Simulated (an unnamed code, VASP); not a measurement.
HBr in VASP and in the unnamed code

File INCAR:

```
SYSTEM = HBr
PREC     = Accurate       ! precision mode
ENCUT    = 520            ! plane-wave cutoff, eV
EDIFF    = 1E-7           ! SCF threshold, eV
ISMEAR   = 0              ! smearing method
SIGMA    = 0.1            ! smearing width, eV
LREAL    = .FALSE.        ! projectors in reciprocal space
LASPH    = .TRUE.         ! aspherical terms in the spheres
NELM     = 60             ! most SCF steps
ALGO     = Normal         ! electronic algorithm
ISIF     = 2              ! what is computed and relaxed
LWAVE    = .FALSE.        ! write WAVECAR
LCHARG   = .TRUE.         ! write CHGCAR
GGA      = PE             ! functional
LELF     = .TRUE.         ! ELF
LVHAR    = .TRUE.       
NBANDS   = 16             ! bands
```

File KPOINTS:

```
Automatic mesh
0
G
  4 4 4
  0 0 0
```

POSCAR

```
HBr
1.0
    3.2539243700     -2.7044308200      0.0000000000
    3.2539243700      2.7044308200      0.0000000000
    0.0000000000      0.0000000000      5.4523062700
H Br
2 2
Direct
    0.9440702200      0.0559297800      0.6817123900
    0.0559297800      0.9440702200      0.1817123700
    0.7513659600      0.2486340700      0.4972876300
    0.2486340700      0.7513659600      0.9972876300
```

Input for the unnamed code:

```yaml
crystal:
  lattice:
    - [3.25392437, -2.70443082, 0.0]
    - [3.25392437, 2.70443082, 0.0]
    - [0.0, 0.0, 5.45230627]
  atoms:
    - { symbol: H, position: [0.94407022, 0.05592978, 0.68171239] }
    - { symbol: H, position: [0.05592978, 0.94407022, 0.18171237] }
    - { symbol: Br, position: [0.75136596, 0.24863407, 0.49728763] }
    - { symbol: Br, position: [0.24863407, 0.75136596, 0.99728763] }
basis:
  ecutwfc: 420
kpoints:
  mp_grid: { grid: [4, 4, 4] }
hamiltonian:
  xc: pbe
scf:
  occupations: { method: gaussian, width: 0.1 }
  lower_state_search: "off"
output:
  forces: true
  stress: true
  eigenvalues: true
```

Alike in both runs: task single point; functional PBE; k mesh 4 × 4 × 4; occupations gaussian, width 0.1 eV; no spin polarisation.

|  | VASP | unnamed code |
| --- | --- | --- |
| version | VASP 6.6.1 | unnamed code |
| potentials or method | VASP PAW PBE potentials, release 64 (H, Br) | scalar-relativistic, plane waves, PAW |
| plane-wave cutoff (eV) | 520 | 420 |
| valence electrons in the cell | 16 | 16 |

```csv
,VASP,unnamed code,unnamed code less VASP
gap on the k mesh at the Fermi level (eV),4.73,4.73,+0.001
least direct gap on the mesh (eV),4.73,4.73,+0.001
pressure (GPa),1.0,1.0,+0.02
largest component of the traceless stress (GPa),0.31,0.29,-0.021
rms of the force components (eV/Å),0.166,0.159,-0.0069
```

Atom by atom the forces differ by 0.007 eV/Å (rms over components). The functional is the same, so the differences come from potentials, cutoffs and numerics.

PBE gaps usually lie below the measured ones, often by a third to a half.

Cost of the runs:

|  | VASP | unnamed code |
| --- | --- | --- |
| wall time | not given | 2.4 s |
| run on | 1 core | 1 thread |
| processor | Intel Xeon Platinum 8488C (Sapphire Rapids) | Arm Neoverse V1 |
| launch command | `mpirun -np 1 vasp_std > vasp.out` | `dft run input.yaml --threads 1 --pin off --max-ram 2048MiB --backend cpu --events-out ev --progress --plain --runs-dir out` |

Each time is that of a single run on a shared host, so it is rough. A time includes anything else that the run computed. The unnamed code was a development build. These times show the scale of the cost.
